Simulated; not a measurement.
CdSe (Cadmoselite):

```xyz
4
Lattice="4.3000 0.0000 0.0000 -2.1500 3.7239 0.0000 0.0000 0.0000 7.0200" Properties=species:S:1:pos:R:3 pbc="T T T"
Cd    2.1500    1.2413    3.5100
Cd    0.0000    2.4826    0.0000
Se    2.1500    1.2413    6.2127
Se    0.0000    2.4826    2.7027
```

Base run:

| Quantity | Value |
| --- | --- |
| Program | unnamed code |
| Functional | LDA |
| Potentials or basis | all-electron LAPW, scalar-relativistic |
| Cutoff | 257 eV |
| Density cutoff | 1029 eV |
| Basis error allowed | 0.002 eV/atom |
| k mesh | 7 × 7 × 4 |
| Occupations | fermi-dirac, width 0.05 eV |
| Spin | no spin polarisation |

Its results: band gap on the k mesh 0.43 eV, direct; pressure -1.8 GPa; largest force 0.254 eV/Å.

**Question.** The run is repeated on the same cell with these changes: functional from LDA to r2SCAN. What comes out?

**Answer.** Band gap on the k mesh 1.20 eV, direct; pressure 1.6 GPa; largest force 0.278 eV/Å.

r2SCAN gives the wider gap, since meta-GGAs in the generalised Kohn-Sham scheme recover part of the derivative discontinuity.

Not every run made on this cell is shown here.

Wall times with 4 atoms in the input: LDA band structure, 50 s; r2SCAN band structure, 58 s. They ran on 2 threads of Arm Neoverse V2. Each time covers all that its run computed. The hosts were shared, so the times are rough. The program was a development build.
